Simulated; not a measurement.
# W$_{3}$N$_{4}$: moving N off its site

W$_{3}$N$_{4}$, Pm-3m, a = 4.180 Å. The structure is a COD entry; whether it is the stable form wasn't checked. The program: PBEsol, PAW, 420 eV, Γ-centred 10×10×10 mesh on 7 atoms, Gaussian smearing 0.15 eV; no spin polarisation.

```yaml
crystal:
  lattice:
    - [4.17987, 0.00000, 0.00000]
    - [0.00000, 4.17987, 0.00000]
    - [0.00000, 0.00000, 4.17987]
  atoms:
    - { symbol: W, position: [0.50000, 0.50000, 0.00000] }
    - { symbol: W, position: [0.00000, 0.50000, 0.50000] }
    - { symbol: W, position: [0.50000, 0.00000, 0.50000] }
    - { symbol: N, position: [0.50000, 0.50000, 0.50000] }
    - { symbol: N, position: [0.50000, 0.00000, 0.00000] }
    - { symbol: N, position: [0.00000, 0.50000, 0.00000] }
    - { symbol: N, position: [0.00000, 0.00000, 0.50000] }
```

Atom 4 (N) moves by x along the unit vector (0.000, 0.000, 1.000), with its periodic images; all else is held. y is the free energy of the cell over the start, F the force along the path summed over the moved atoms. Symmetry makes y even in x.

```tsv
x (Å)	y (meV)	F (eV/Å)
-0.100	25.47	0.59
-0.060	8.33	0.29
-0.020	0.87	0.09
0.000	0.00	0.00
0.030	?	?
0.040	3.58	-0.18
0.050	5.69	-0.24
0.070	11.57	-0.35
0.080	15.45	-0.42
0.090	20.05	-0.50
```

Question: Fit y = c2 x² + c4 x⁴ to the energies of the other rows, give the force constant, and predict energy and force of the missing row.

Answer: Least squares on the rows shown. y = 2181.4 x² + 36481 x⁴. The force constant is 2 c2 = 4.36 eV/Å² (for all images moving together, not for a lone atom). The force −dy/dx at the missing row is -0.13 eV/Å (computed -0.14). At x = 0.030 the fit asked for gives 1.99 meV. The run gave 1.98 meV, so the fit is 0.01 meV too high, within twice the rms miss on the fitted rows (0.008 meV).

Spin–orbit coupling is left out, which can shift energies with elements as heavy as these.

Cost: 10 runs of about 3.9 core-minutes in all, on Intel Xeon Processor @ 2.70GHz (shared hosts).